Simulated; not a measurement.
Li2S:

```xyz
3
Lattice="0.0000 2.8445 2.8445 2.8445 0.0000 2.8445 2.8445 2.8445 0.0000" Properties=species:S:1:pos:R:3 pbc="T T T"
S     0.0000    0.0000    0.0000
Li    4.2668    4.2668    4.2668
Li    1.4223    1.4223    1.4223
```

- Program: an electronic-structure code
- Task: relaxation of cell and atoms
- Functional: RPBE
- Dispersion: D3(BJ)
- Potentials or basis: built-in PAW
- Cutoff: 420 eV (not typed: the program's choice for these potentials)
- k mesh: 8 × 8 × 8
- Occupations: fermi-dirac, width 0.05 eV
- Spin: no spin polarisation

At the start: volume 15.34 Å³/atom.

Q: How do energy, volume and symmetry change on relaxing?

A: It ends after 6 steps and the volume is 12.04 Å³/atom (-21.5 %); space group Fm-3m (No. 225, to 0.05 Å).

The path:
| step | energy change (eV) | largest force (eV/Å) | volume (Å³) |
| --- | --- | --- | --- |
| 1 | 0.0000 | 0.0000 | 46.03 |
| 2 | -0.3281 | 0.0000 | 39.68 |
| 3 | -0.3821 | 0.0000 | 34.87 |
| 4 | -0.3913 | 0.0000 | 36.26 |
| 5 | -0.3914 | 0.0000 | 36.12 |
| 6 | -0.3909 | 0.0000 | 36.12 |

Final structure:
```cif
data_structure
_symmetry_space_group_name_H-M 'P 1'
_symmetry_Int_Tables_number 1
_cell_length_a 3.7104
_cell_length_b 3.7104
_cell_length_c 3.7104
_cell_angle_alpha 60.000
_cell_angle_beta 60.000
_cell_angle_gamma 60.000
_cell_volume 36.12
loop_
_atom_site_label
_atom_site_type_symbol
_atom_site_fract_x
_atom_site_fract_y
_atom_site_fract_z
_atom_site_occupancy
S1 S 0.00000 0.00000 0.00000 1
Li1 Li 0.75000 0.75000 0.75000 1
Li2 Li 0.25000 0.25000 0.25000 1
```

Caveat: the volume moved by over 15 %; the plane-wave basis is chosen anew once the cell has moved, so the energies of steps on either side of that aren't comparable; the volume moved by -22 % from the deposited cell, more than functionals usually miss; the PAW data sets come from PBE, with cores solved anew for the run's functional, which leaves a small shift of forces and pressure.

Timing: the RPBE+D3(BJ) cell relaxation behind this (3 atoms in its input) took 1.2 s (wall time) on 2 threads of AMD EPYC 9R45 (Zen 5), with a peak memory of 0.38 GiB. Launch command: `dft run input.yaml --threads 2 --pin off --max-ram 5632MiB --backend cpu --events-out ev --progress --plain --runs-dir out`. The host was shared with other jobs. The program was a development build.
